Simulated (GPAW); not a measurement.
# NbB2 (P6/mmm) in GPAW: notebook

One crystal, NbB2, is run at these levels: PBE, LDA, PBEsol, RPBE+D4; tasks: band structure.

Everything below comes from runs of GPAW 26.7.0. Logs are shortened: lines on timing, memory, paths and dates and some standing lists are left out, and cuts for length are marked. The log counts tension as positive stress, the text compression.

## (1) Starting point

It takes space group P6/mmm (No. 191, hexagonal). Conventional cell: a = 3.086 Å, b = 3.086 Å, c = 3.306 Å, α = 90.00°, β = 90.00°, γ = 120.00°. Around Nb (site symmetry 6/mmm) lie 12 B at 2.43 Å. Around B (site symmetry -6m2) lie 3 B at 1.78 Å.

## (2) Band structure, PBE

run.py reads:

```python
from ase.dft.bandgap import bandgap
from ase.io import read, write
from ase.units import GPa
from gpaw import GPAW, PW

atoms = read('NbB2.xyz')

calc = GPAW(mode=PW(800),
            xc='PBE',
            kpts={'size': (10, 10, 8), 'gamma': True},
            occupations={'name': 'fermi-dirac', 'width': 0.05},
            nbands=21,
            convergence={'density': 1e-05, 'energy': 1e-05},
            maxiter=150,
            txt='gpaw.txt')
atoms.calc = calc
energy = atoms.get_potential_energy()
forces = atoms.get_forces()
stress = atoms.get_stress()
calc.write('gs.gpw')
write('result.traj', atoms)
print(f'Energy: {energy:.6f} eV')
print('Forces (eV/A):')
print(forces.round(4))
print('Stress (GPa):', (stress / GPa).round(3))
print('Fermi level:', round(calc.get_fermi_level(), 4), 'eV')
print(f'Gap: {bandgap(calc)[0]:.4f} eV, direct: {bandgap(calc, direct=True)[0]:.4f} eV')

path = atoms.cell.bandpath('GMKGALHA,LM,KH', npoints=80, eps=1e-4)
bs_calc = calc.fixed_density(kpts=path, symmetry='off', nbands=31,
                             convergence={'bands': 'CBM+6.0', 'eigenstates': 1e-6}, txt='bands.txt')
bs = bs_calc.band_structure()
bs.write('bs.json')
print(f'Gap on the path: {bandgap(bs_calc)[0]:.4f} eV')
```

NbB2.xyz reads:

```xyz
3
Lattice="3.0860000000 0.0000000000 0.0000000000 -1.5430000000 2.6725543961 0.0000000000 0.0000000000 0.0000000000 3.3060000000" Properties=species:S:1:pos:R:3 pbc="T T T"
Nb     0.0000000000      0.0000000000      0.0000000000
B      1.5430000002      0.8908514653      1.6530000000
B     -0.0000000002      1.7817029308      1.6530000000
```

Potentials or basis: GPAW PAW data sets (gpaw-data 1.2.1), pw.

Started as:

```
$ OMP_NUM_THREADS=1 python run.py
```

gpaw.txt:

```text
__  _  _
 | _ |_)|_||  |
 |__||  | ||/\| - 26.7.0

Input parameters:
  mode=PW(ecut=800.0),
  convergence={'density': 1e-05, 'energy': 1e-05},
  kpts=MonkhorstPack(size=(10, 10, 8), gamma=True),
  maxiter=150,
  nbands=21,
  occupations=Occupations(name='fermi-dirac', width=0.05),
  xc=XC(name='PBE')

Diagonalizing LCAO Hamiltonian
Converting LCAO to pw mode

         B  B

       Nb

Atoms  # Å, Bohr magnetons
|   | symbol |         x |        y |        z |    initial magnetic moments |
|---|--------|-----------|----------|----------|-----------------------------|
| 0 |     Nb |  0.000000 | 0.000000 | 0.000000 | ( 0.0000,  0.0000,  0.0000) |
| 1 |      B |  1.543000 | 0.890851 | 1.653000 | ( 0.0000,  0.0000,  0.0000) |
| 2 |      B | -0.000000 | 1.781703 | 1.653000 | ( 0.0000,  0.0000,  0.0000) |

Unit cell  # Å
| periodic |         x |        y |        z |  lengths |     angles |
|----------|-----------|----------|----------|----------|------------|
|      yes |  3.086000 | 0.000000 | 0.000000 | 3.086000 |  90.000000 |
|      yes | -1.543000 | 2.672554 | 0.000000 | 3.086000 |  90.000000 |
|      yes |  0.000000 | 0.000000 | 3.306000 | 3.306000 | 120.000000 |

Number of symmetries: 24
Symmetry operations  # r_c * U_cc + t_c -> r_c
|    | kind |            matrix            |
|----|------|------------------------------|
|  0 |  σ   |  1, 1, 0,  0,-1, 0,  0, 0, 1 |
|  1 |  C2  |  1, 1, 0,  0,-1, 0,  0, 0,-1 |
|  2 |  C6  |  1, 1, 0, -1, 0, 0,  0, 0, 1 |
|  3 |  S6  |  1, 1, 0, -1, 0, 0,  0, 0,-1 |
|  4 |  E   |  1, 0, 0,  0, 1, 0,  0, 0, 1 |
|  5 |  σ   |  1, 0, 0,  0, 1, 0,  0, 0,-1 |
|  6 |  σ   |  1, 0, 0, -1,-1, 0,  0, 0, 1 |
|  7 |  C2  |  1, 0, 0, -1,-1, 0,  0, 0,-1 |
|  8 |  σ   |  0, 1, 0,  1, 0, 0,  0, 0, 1 |
|  9 |  C2  |  0, 1, 0,  1, 0, 0,  0, 0,-1 |
| 10 |  C3  |  0, 1, 0, -1,-1, 0,  0, 0, 1 |
| 11 |  S3  |  0, 1, 0, -1,-1, 0,  0, 0,-1 |
| 12 |  C6  |  0,-1, 0,  1, 1, 0,  0, 0, 1 |
| 13 |  S6  |  0,-1, 0,  1, 1, 0,  0, 0,-1 |
| 14 |  σ   |  0,-1, 0, -1, 0, 0,  0, 0, 1 |
| 15 |  C2  |  0,-1, 0, -1, 0, 0,  0, 0,-1 |
| 16 |  σ   | -1, 0, 0,  1, 1, 0,  0, 0, 1 |
| 17 |  C2  | -1, 0, 0,  1, 1, 0,  0, 0,-1 |
| 18 |  C2  | -1, 0, 0,  0,-1, 0,  0, 0, 1 |
| 19 |  i   | -1, 0, 0,  0,-1, 0,  0, 0,-1 |
| 20 |  C3  | -1,-1, 0,  1, 0, 0,  0, 0, 1 |
| 21 |  S3  | -1,-1, 0,  1, 0, 0,  0, 0,-1 |
| 22 |  σ   | -1,-1, 0,  0, 1, 0,  0, 0, 1 |
| 23 |  C2  | -1,-1, 0,  0, 1, 0,  0, 0,-1 |

BZ-sampling:
  Number of BZ points: 800
  Number of IBZ points: 70

  Monkhorst-Pack size: [10, 10, 8]
  Monkhorst-Pack shift: [0.05, 0.05, 0.0625]

K-points  # in reciprocal-cell coordinates
|     |                                coordinates |     weight |
|-----|--------------------------------------------|------------|
|   0 | (  0.00000000,   0.00000000,   0.00000000) | 0.00125000 |
|   1 | (  0.00000000,   0.00000000,   0.12500000) | 0.00250000 |
|   2 | (  0.00000000,   0.00000000,   0.25000000) | 0.00250000 |
|   3 | (  0.00000000,   0.00000000,   0.37500000) | 0.00250000 |
|   4 | (  0.00000000,   0.00000000,   0.50000000) | 0.00125000 |
|   5 | (  0.10000000,   0.00000000,   0.00000000) | 0.00750000 |
|   6 | (  0.10000000,   0.00000000,   0.12500000) | 0.01500000 |
|   7 | (  0.10000000,   0.00000000,   0.25000000) | 0.01500000 |
|   8 | (  0.10000000,   0.00000000,   0.37500000) | 0.01500000 |
|   9 | (  0.10000000,   0.00000000,   0.50000000) | 0.00750000 |
| ... |                                            |            |
|  69 | (  0.50000000,   0.50000000,   0.50000000) | 0.00375000 |

Plane wave coefficients: 1419
Cutoff: 800.0 eV

Spin-components: 1 (collinear spins)
Bands:           21
Projectors:      16
Spin-degeneracy: 2
Datatype:        complex128

Parallelization:
  kpt:    1
  domain: 1
  band:   1

Density:
  Valence electrons: 19.0
  Components: 1
  Grid points: [21 21 24]
  Charge: 0.0  # |e|

Potential:
  Grid points: [21 21 24]

species:
  Nb:
    name:    Niobium
    Z:       41.0
    valence: 13
    core:    28
    charge:  0.0  # [|e|]
    compensation charges:
      type: gauss
      rc: 0.40  # [Å]
      lmax: 2
    cutoffs:
      filter: 2.35  # [Å]
      core: 1.51  # [Å]
    projectors
    | kind |    occ | energy [eV] | rcut [Å] |
    |------|--------|-------------|----------|
    |   4s |  2.000 |     -58.361 |    1.323 |
    |   5s |  1.000 |      -3.980 |    1.323 |
    |   4p |  6.000 |     -34.526 |    1.323 |
    |   5p |  0.000 |      -1.111 |    1.323 |
    |   4d |  4.000 |      -3.041 |    1.244 |
    |    d |        |      24.171 |    1.244 |

    Using partial waves for Nb as LCAO basis

  B:
    name:    Boron
    Z:       5.0
    valence: 3
    core:    2
    charge:  0.0  # [|e|]
    compensation charges:
      type: gauss
      rc: 0.20  # [Å]
      lmax: 2
    cutoffs:
      filter: 1.14  # [Å]
      core: 1.38  # [Å]
    projectors
    | kind |    occ | energy [eV] | rcut [Å] |
    |------|--------|-------------|----------|
    |   2s |  2.000 |      -9.443 |    0.635 |
    |   2p |  1.000 |      -3.606 |    0.635 |
    |    s |        |      17.768 |    0.635 |
    |    p |        |      23.605 |    0.635 |
    |    d |        |       0.000 |    0.635 |

    Using partial waves for B as LCAO basis

Reference energy: -105245.126924  # eV

eigensolver:
  PPCG
  Converge bands: occupied
  niter=2

density mixing:
  MSR1-Mixer
  Pratt-step length: 0.05
  Maximum mixing coefficient: 0.75
  Old densities: 10
  SVD Regularization: 0.005
  Good broyden scale: 1.0
  Trust region scale: 1.0
  Backstep threshold: 4.0
  History deletion threshold: 6.0
  Fourier metric: weight=20.0, sigma=0.015

occupation numbers:
  Fermi-Dirac:
    width: 0.0500  # eV

poisson solver:
  ecut: 6400.0  # eV

xc functional:
  name: PBE with 2 nearest neighbor stencil

convergence criteria:
[... 6 lines left out ...]
|iter     | |      energy | eigst |  dens |
|---------|-|-------------|-------|-------|
|iter:   1| |  -29.512496 | +0.22 |       |
|iter:   2| |  -28.507420 | -2.18 | -0.79 |
|iter:   3| |  -25.992177 | -1.04 | -0.85 |
|iter:   4| |  -25.985698 | -3.00 | -1.68 |
|iter:   5| |  -25.989158 | -3.61 | -1.95 |
|iter:   6| |  -25.989247 | -4.79 | -2.71 |
|iter:   7| |  -25.989234c| -5.95 | -3.39 |
|iter:   8| |  -25.989236c| -7.59c| -4.13 |
|iter:   9| |  -25.989235c| -7.55c| -4.75 |
|iter:  10| |  -25.989236c| -8.28c| -5.50c|

Converged in 10 steps
Energy contributions relative to reference atoms: (reference = -105245.126924)

Energy contributions:
  Kinetic:          16.191187
  Coulomb:         -17.971621
  Zero:             -0.095005
  External:          0.000000
  Xc:              -24.108855
  Entropy:          -0.009882
  Spinorbit:         0.000000
  ----------------------------
  Free energy:     -25.994177
  Extrapolated:    -25.989236

dipole moment: (-5.636270, -9.762306, -12.076156)  # |e|*Ang

Fermi level: 14.077
Eigenvalues  # (at kpt = [0.000, 0.000, 0.000])
| band index |      eig [eV] | occ [0-2] |
|------------|---------------|-----------|
|          0 |       -41.672 |     2.000 |
|          1 |       -17.901 |     2.000 |
|          2 |       -17.428 |     2.000 |
|          3 |       -17.428 |     2.000 |
|          4 |        -0.262 |     2.000 |
|          5 |         9.766 |     2.000 |
[... 9 lines left out ...]
|         15 |        18.557 |     0.000 |
|         16 |        21.795 |     0.000 |
|        ... |               |           |
|         20 |        41.704 |     0.000 |

No gap
No difference between direct/indirect transitions

Forces  # eV/Ang
|       x |        y |       z |
|---------|----------|---------|
| 0.00000 |  0.00000 | 0.00000 |  # Nb   0
| 0.00000 |  0.00000 | 0.00000 |  # B    1
| 0.00000 | -0.00000 | 0.00000 |  # B    2

Stress tensor  # eV/Ang^3
|         x |         y |         z |
|-----------|-----------|-----------|
| -0.034118 |  0.000000 |  0.000000 |
| -0.000000 | -0.034118 |  0.000000 |
|  0.000000 |  0.000000 | -0.028305 |

# Writing to gs.gpw (mode='')
```

Run time: 81 s. Hardware: 1 thread of Arm Neoverse V1, shared host; peak memory 0.3 GiB.

Results:

| Quantity | Value |
| --- | --- |
| Free energy | -25.9942 eV |
| Pressure | 5.2 GPa |
| Band gap along the path | none (metal or under the smearing width) |

Levels at the corners of the path, in eV from the Fermi level:
```
point  band 7  band 8  band 9  band 10  band 11  band 12
    Γ   -4.31   -4.29   -3.16     1.31     1.31     3.18
    M   -5.23   -4.46   -4.25     0.37     1.77     2.65
    K   -8.52   -3.79   -3.79     0.07     0.07     1.14
    Γ   -4.31   -4.29   -3.16     1.31     1.31     3.18
    A   -1.95   -1.95   -1.73    -1.73    -1.14    -1.14
    L   -6.26   -5.81   -3.39     2.19     3.02     3.64
    H   -6.20   -4.31   -4.31     2.27     4.71     4.71
    A   -1.95   -1.95   -1.73    -1.73    -1.14    -1.14
    L   -6.26   -5.81   -3.39     2.19     3.02     3.64
    M   -5.23   -4.46   -4.25     0.37     1.77     2.65
    K   -8.52   -3.79   -3.79     0.07     0.07     1.14
    H   -6.20   -4.31   -4.31     2.27     4.71     4.71
```

## (3) Band structure, PBE, spin-orbit coupling, no magnetisation

run.py, as its differences from that of step 2:

```diff
@@ -1 +1,2 @@
+import numpy as np
 from ase.dft.bandgap import bandgap
@@ -4,4 +5,5 @@
 from gpaw import GPAW, PW
+from gpaw.spinorbit import soc_eigenstates
 
-atoms = read('NbB2.xyz')
+atoms = read('POSCAR')
 
@@ -9,3 +11,3 @@
             xc='PBE',
-            kpts={'size': (10, 10, 8), 'gamma': True},
+            kpts={'size': (7, 7, 6), 'gamma': True},
             occupations={'name': 'fermi-dirac', 'width': 0.05},
@@ -34 +36,7 @@
 print(f'Gap on the path: {bandgap(bs_calc)[0]:.4f} eV')
+
+soc = soc_eigenstates(bs_calc, theta=90, phi=0)
+np.savetxt('soc_bands.dat', soc.eigenvalues(), fmt='%.4f')
+mesh = soc_eigenstates('gs.gpw', theta=90, phi=0)
+np.savetxt('soc_mesh.dat', mesh.eigenvalues(), fmt='%.4f')
+print('Fermi level with spin-orbit coupling:', round(mesh.fermi_level, 4), 'eV')
```

POSCAR reads:

```
NbB2
1.0
    3.0860000000      0.0000000000      0.0000000000
   -1.5430000000      2.6725543961      0.0000000000
    0.0000000000      0.0000000000      3.3060000000
Nb B
1 2
Direct
    0.0000000000      0.0000000000      0.0000000000
    0.6666666667      0.3333333333      0.5000000000
    0.3333333333      0.6666666667      0.5000000000
```

Potentials or basis: GPAW PAW data sets (gpaw-data 1.2.1), pw.

Started as:

```
$ OMP_NUM_THREADS=1 python run.py
```

gpaw.txt:

```text
__  _  _
 | _ |_)|_||  |
 |__||  | ||/\| - 26.7.0

Input parameters:
  mode=PW(ecut=800.0),
  convergence={'density': 1e-05, 'energy': 1e-05},
  kpts=MonkhorstPack(size=(7, 7, 6), gamma=True),
  maxiter=150,
  nbands=21,
  occupations=Occupations(name='fermi-dirac', width=0.05),
  xc=XC(name='PBE')

Diagonalizing LCAO Hamiltonian
Converting LCAO to pw mode

         B  B

       Nb

Atoms  # Å, Bohr magnetons
|   | symbol |         x |        y |        z |    initial magnetic moments |
|---|--------|-----------|----------|----------|-----------------------------|
| 0 |     Nb |  0.000000 | 0.000000 | 0.000000 | ( 0.0000,  0.0000,  0.0000) |
| 1 |      B |  1.543000 | 0.890851 | 1.653000 | ( 0.0000,  0.0000,  0.0000) |
| 2 |      B | -0.000000 | 1.781703 | 1.653000 | ( 0.0000,  0.0000,  0.0000) |

Unit cell  # Å
| periodic |         x |        y |        z |  lengths |     angles |
|----------|-----------|----------|----------|----------|------------|
|      yes |  3.086000 | 0.000000 | 0.000000 | 3.086000 |  90.000000 |
|      yes | -1.543000 | 2.672554 | 0.000000 | 3.086000 |  90.000000 |
|      yes |  0.000000 | 0.000000 | 3.306000 | 3.306000 | 120.000000 |

Number of symmetries: 24
Symmetry operations  # r_c * U_cc + t_c -> r_c
|    | kind |            matrix            |
|----|------|------------------------------|
|  0 |  σ   |  1, 1, 0,  0,-1, 0,  0, 0, 1 |
|  1 |  C2  |  1, 1, 0,  0,-1, 0,  0, 0,-1 |
|  2 |  C6  |  1, 1, 0, -1, 0, 0,  0, 0, 1 |
|  3 |  S6  |  1, 1, 0, -1, 0, 0,  0, 0,-1 |
|  4 |  E   |  1, 0, 0,  0, 1, 0,  0, 0, 1 |
|  5 |  σ   |  1, 0, 0,  0, 1, 0,  0, 0,-1 |
|  6 |  σ   |  1, 0, 0, -1,-1, 0,  0, 0, 1 |
|  7 |  C2  |  1, 0, 0, -1,-1, 0,  0, 0,-1 |
|  8 |  σ   |  0, 1, 0,  1, 0, 0,  0, 0, 1 |
|  9 |  C2  |  0, 1, 0,  1, 0, 0,  0, 0,-1 |
| 10 |  C3  |  0, 1, 0, -1,-1, 0,  0, 0, 1 |
| 11 |  S3  |  0, 1, 0, -1,-1, 0,  0, 0,-1 |
| 12 |  C6  |  0,-1, 0,  1, 1, 0,  0, 0, 1 |
| 13 |  S6  |  0,-1, 0,  1, 1, 0,  0, 0,-1 |
| 14 |  σ   |  0,-1, 0, -1, 0, 0,  0, 0, 1 |
| 15 |  C2  |  0,-1, 0, -1, 0, 0,  0, 0,-1 |
| 16 |  σ   | -1, 0, 0,  1, 1, 0,  0, 0, 1 |
| 17 |  C2  | -1, 0, 0,  1, 1, 0,  0, 0,-1 |
| 18 |  C2  | -1, 0, 0,  0,-1, 0,  0, 0, 1 |
| 19 |  i   | -1, 0, 0,  0,-1, 0,  0, 0,-1 |
| 20 |  C3  | -1,-1, 0,  1, 0, 0,  0, 0, 1 |
| 21 |  S3  | -1,-1, 0,  1, 0, 0,  0, 0,-1 |
| 22 |  σ   | -1,-1, 0,  0, 1, 0,  0, 0, 1 |
| 23 |  C2  | -1,-1, 0,  0, 1, 0,  0, 0,-1 |

BZ-sampling:
  Number of BZ points: 294
  Number of IBZ points: 32

  Monkhorst-Pack size: [7, 7, 6]
  Monkhorst-Pack shift: [0.0, 0.0, 0.08333333333333333]

K-points  # in reciprocal-cell coordinates
[... 60 lines left out ...]
    |    d |        |      24.171 |    1.244 |

    Using partial waves for Nb as LCAO basis

  B:
    name:    Boron
    Z:       5.0
    valence: 3
    core:    2
    charge:  0.0  # [|e|]
    compensation charges:
      type: gauss
      rc: 0.20  # [Å]
      lmax: 2
    cutoffs:
      filter: 1.14  # [Å]
      core: 1.38  # [Å]
    projectors
    | kind |    occ | energy [eV] | rcut [Å] |
    |------|--------|-------------|----------|
    |   2s |  2.000 |      -9.443 |    0.635 |
    |   2p |  1.000 |      -3.606 |    0.635 |
    |    s |        |      17.768 |    0.635 |
    |    p |        |      23.605 |    0.635 |
    |    d |        |       0.000 |    0.635 |

    Using partial waves for B as LCAO basis

Reference energy: -105245.126924  # eV

eigensolver:
  PPCG
  Converge bands: occupied
  niter=2

density mixing:
  MSR1-Mixer
  Pratt-step length: 0.05
  Maximum mixing coefficient: 0.75
  Old densities: 10
  SVD Regularization: 0.005
  Good broyden scale: 1.0
  Trust region scale: 1.0
  Backstep threshold: 4.0
  History deletion threshold: 6.0
  Fourier metric: weight=20.0, sigma=0.015

occupation numbers:
  Fermi-Dirac:
    width: 0.0500  # eV

poisson solver:
  ecut: 6400.0  # eV

xc functional:
  name: PBE with 2 nearest neighbor stencil

convergence criteria:
[... 6 lines left out ...]
|iter     | |      energy | eigst |  dens |
|---------|-|-------------|-------|-------|
|iter:   1| |  -29.483436 | +0.22 |       |
|iter:   2| |  -28.478565 | -2.19 | -0.79 |
|iter:   3| |  -25.992088 | -1.00 | -0.85 |
|iter:   4| |  -25.967486 | -2.81 | -1.64 |
|iter:   5| |  -25.971289 | -3.54 | -1.96 |
|iter:   6| |  -25.971183 | -4.60 | -2.65 |
|iter:   7| |  -25.971149c| -5.78 | -3.27 |
|iter:   8| |  -25.971150c| -7.30 | -4.08 |
|iter:   9| |  -25.971150c| -8.26c| -4.72 |
|iter:  10| |  -25.971150c| -8.59c| -5.31c|

Converged in 10 steps
Energy contributions relative to reference atoms: (reference = -105245.126924)

Energy contributions:
  Kinetic:          16.346064
  Coulomb:         -18.091711
  Zero:             -0.095485
  External:          0.000000
  Xc:              -24.124457
  Entropy:          -0.011120
  Spinorbit:         0.000000
  ----------------------------
  Free energy:     -25.976710
  Extrapolated:    -25.971150

dipole moment: (-5.635669, -9.761266, -12.074869)  # |e|*Ang

Fermi level: 14.284
Eigenvalues  # (at kpt = [0.000, 0.000, 0.000])
| band index |      eig [eV] | occ [0-2] |
|------------|---------------|-----------|
|          0 |       -41.650 |     2.000 |
|          1 |       -17.861 |     2.000 |
|          2 |       -17.420 |     2.000 |
|          3 |       -17.420 |     2.000 |
|          4 |        -0.265 |     2.000 |
|          5 |         9.760 |     2.000 |
[... 9 lines left out ...]
|         15 |        18.543 |     0.000 |
|         16 |        21.780 |     0.000 |
|        ... |               |           |
|         20 |        41.707 |     0.000 |

No gap
No difference between direct/indirect transitions

Forces  # eV/Ang
|        x |        y |       z |
|----------|----------|---------|
| -0.00000 |  0.00000 | 0.00000 |  # Nb   0
| -0.00000 |  0.00000 | 0.00000 |  # B    1
|  0.00000 | -0.00000 | 0.00000 |  # B    2

Stress tensor  # eV/Ang^3
|         x |         y |         z |
|-----------|-----------|-----------|
| -0.031336 |  0.000000 |  0.000000 |
|  0.000000 | -0.031336 |  0.000000 |
|  0.000000 |  0.000000 | -0.037304 |

# Writing to gs.gpw (mode='')
```

stdout:

```text
Energy: -25.971150 eV
Forces (eV/A):
[[-0.  0.  0.]
 [-0.  0.  0.]
 [ 0. -0.  0.]]
Stress (GPa): [-5.021 -5.021 -5.977  0.     0.     0.   ]
Fermi level: 14.2839 eV
Gap: 0.0000 eV, direct: 0.0000 eV
Gap on the path: 0.0000 eV
Fermi level with spin-orbit coupling: 14.2826 eV
```

bands.txt:

```text
Diagonalizing LCAO Hamiltonian
Converting LCAO to pw mode
convergence criteria:
- Maximum integral of absolute [eigenst]ate change: 1e-06 eV^2 / valence electron
maximum number of iterations: 150

SCF iterations
|iter     | |      energy | eigst |  dens |
|---------|-|-------------|-------|-------|
|iter:   1| |             | +0.29 |       |
[... 85 lines left out ...]
         [0.33333333, 0.33333333, 0.11111111],
         [0.33333333, 0.33333333, 0.16666667],
         [0.33333333, 0.33333333, 0.22222222],
         [0.33333333, 0.33333333, 0.27777778],
         [0.33333333, 0.33333333, 0.33333333],
         [0.33333333, 0.33333333, 0.38888889],
         [0.33333333, 0.33333333, 0.44444444],
         [0.33333333, 0.33333333, 0.5       ]])),
  maxiter=150,
  nbands=31,
  occupations=Occupations(name='fermi-dirac', width=0.05),
  symmetry=Symmetry(point_group=False, time_reversal=False),
  xc=XC(name='PBE')
```

Run time: 59 s. Hardware: 1 thread of Arm Neoverse V1, shared host; peak memory 0.3 GiB.

Results:

```yaml
Free_energy: -25.9767 eV
Pressure: 5.3 GPa
Band_gap_along_the_path: none (metal or under the smearing width)
```

Stress tensor (GPa, compression positive):
```
5.02 0.00 0.00
0.00 5.02 0.00
0.00 0.00 5.98
```

Levels at the corners of the path, in eV from the Fermi level:
```
point  band 16  band 17  band 18  band 19  band 20  band 21
    Γ    -4.49    -3.38    -3.38     1.08     1.08     1.17
    M    -4.66    -4.46    -4.46     0.18     0.18     1.55
    K    -4.01    -3.98    -3.98    -0.19    -0.19    -0.09
    Γ    -4.49    -3.38    -3.38     1.08     1.08     1.17
    A    -2.17    -1.95    -1.95    -1.90    -1.90    -1.41
    L    -6.03    -3.60    -3.60     2.01     2.01     2.81
    H    -4.57    -4.47    -4.47     2.08     2.08     4.48
    A    -2.17    -1.95    -1.95    -1.90    -1.90    -1.41
    L    -6.03    -3.60    -3.60     2.01     2.01     2.81
    M    -4.66    -4.46    -4.46     0.18     0.18     1.55
    K    -4.01    -3.98    -3.98    -0.19    -0.19    -0.09
    H    -4.57    -4.47    -4.47     2.08     2.08     4.48
```

Caveat: spin-orbit coupling was added after a scalar SCF, so levels and gaps hold it while energy, forces, pressure and moments don't; this program's spin-orbit splittings come out too wide for heavy elements.

[end of part 1 of 2]
